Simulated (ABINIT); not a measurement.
MoN2:

```xyz
6
Lattice="5.3647 -1.8690 0.0000 5.3647 1.8690 0.0000 -1.5858 0.0000 3.8732" Properties=species:S:1:pos:R:3 pbc="T T T"
Mo    6.1302    0.0000    1.1923
Mo    3.0134    0.0000    2.6809
N     4.9368    0.0000    3.2725
N     4.2068    0.0000    0.6007
N     8.0594    0.0000    2.1556
N     1.0842    0.0000    1.7177
```

The cell comes from a database or a generator and needn't be the stable form of this composition.

- Program: ABINIT 10.8.3 (patched build)
- Task: single point
- Functional: PBEsol
- Potentials or basis: JTH PAW PBE v2.0
- Cutoff: 707 eV
- k mesh: 8 × 8 × 7
- Occupations: fermi-dirac, width 0.05 eV
- Spin: no spin polarisation

On this cell: pressure -9.0 GPa; largest force 0.449 eV/Å; band gap on the k mesh none (metal or under the smearing width).

The same run follows on a disturbed copy (atoms moved at random, drawn with an rms of 0.05 Å):

```
Mo N
1.0
     5.36471   -1.86900    0.00000
     5.36471    1.86900    0.00000
    -1.58576    0.00000    3.87321
Mo N
2 4
Direct
  0.61752 0.61980 0.31318
  0.37475 0.39020 0.69008
  0.57382 0.59311 0.84434
  0.41434 0.41894 0.16859
  0.82709 0.83466 0.55104
  0.16166 0.17737 0.46074
```

Q: What does the disturbed cell give?

A: The energy (extrapolated to zero smearing) moves by +13.2 meV/atom; pressure -10.7 GPa; largest force 1.202 eV/Å; band gap on the k mesh none (metal or under the smearing width).

Forces in eV/Å, atoms in the order of the input:
```
Mo  -0.343  0.005 -0.567
Mo  -0.175  0.026  0.838
N   -0.275 -0.069  0.694
N    0.688  0.043 -0.984
N    0.161  0.136  0.547
N   -0.056 -0.141 -0.527
```

Stress tensor (GPa, compression positive):
```
 -8.12   0.32   0.77
  0.32  -9.25   0.53
  0.77   0.53 -14.59
```

Caveats: the PAW data sets were made with another functional, which shifts forces and pressure a little.

Timing: of two timed runs behind this (PBEsol single point; inputs of 6 atoms), the shorter needed 4 min of wall time and the longer 7.8 min, on 4 MPI ranks of Arm Neoverse V1. Launch command: `mpirun --bind-to none -np 4 abinit run.abi > log 2>&1`. The hosts were shared with other jobs.
